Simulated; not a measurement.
**How fast does Na move in SiC?**

Computed with an electronic-structure code, DFT PBE, scalar-relativistic, plane waves, PAW. Settings: 420 eV cutoff, 2×2×2 k-mesh, Gaussian smearing of 0.02 eV, no spin polarisation.

Host crystal, relaxed:

```
Si C
1.0
     3.09194    0.00000    0.00000
    -1.54597    2.67770    0.00000
     0.00000    0.00000    5.07429
Si C
2 2
Direct
  0.33333 0.66667 0.49958
  0.66667 0.33333 0.99958
  0.33333 0.66667 0.87542
  0.66667 0.33333 0.37542
```

In a supercell of 32 host sites with charge +1, interstitial Na hops to an equivalent place, moving 2.54 Å. Climbing-image nudged elastic band at fixed cell; the order of the saddle wasn't checked, and the small cell leaves errors of about a tenth of an eV.

```csv
image,path (Å),E − E(0) (eV)
0,0.00,0.000
1,0.45,1.028
2,0.89,3.124
3,1.34,4.202
4,1.78,3.088
5,2.23,0.962
6,2.67,0.000
```

What are the barriers forward and back, and what attempt frequency does the shape suggest?

Forward 4.20 eV, back 4.20 eV, the ends being level. For a sinusoidal profile E_b sin²(πx/l), with the Na atom alone moving, ν = (1/l)√(E_b/2m) = 1.2×10¹³ s⁻¹, within an order of magnitude of the customary 10¹³ s⁻¹; a true prefactor needs the vibrations at the minimum and at the saddle.

With ν = 10¹³ s⁻¹, give the forward jump rate along this one path, the wait 1/k for that jump, the diffusivity D ≈ l²k and the distance √(Dt) covered in an hour at 300, 600 and 1000 K, taking the host as solid throughout.

k = ν exp(−E_b/k_BT):
```tsv
T (K)	k (1/s)	wait (s)	D (cm²/s)	√(Dt) in 1 h (nm)
300	2.6×10⁻⁵⁸	3.8×10⁵⁷	1.7×10⁻⁷³	2.5×10⁻²⁸
600	5.1×10⁻²³	2.0×10²²	3.3×10⁻³⁸	1.1×10⁻¹⁰
1000	6.7×10⁻⁹	1.5×10⁸	4.3×10⁻²⁴	1.2×10⁻³
```

D = l²k holds for six equivalent jumps in three dimensions (z l²k/6) and is a scale otherwise. Long-range transport needs a connected net of such jumps, and traps slow it. D is that of an interstitial already there. An error of 0.1 eV in the barrier changes k by a factor of 48 at 300 K and 3.2 at 1000 K.

Cost: 1 run of about 7.7 core-minutes, on Arm Neoverse V1 (shared hosts).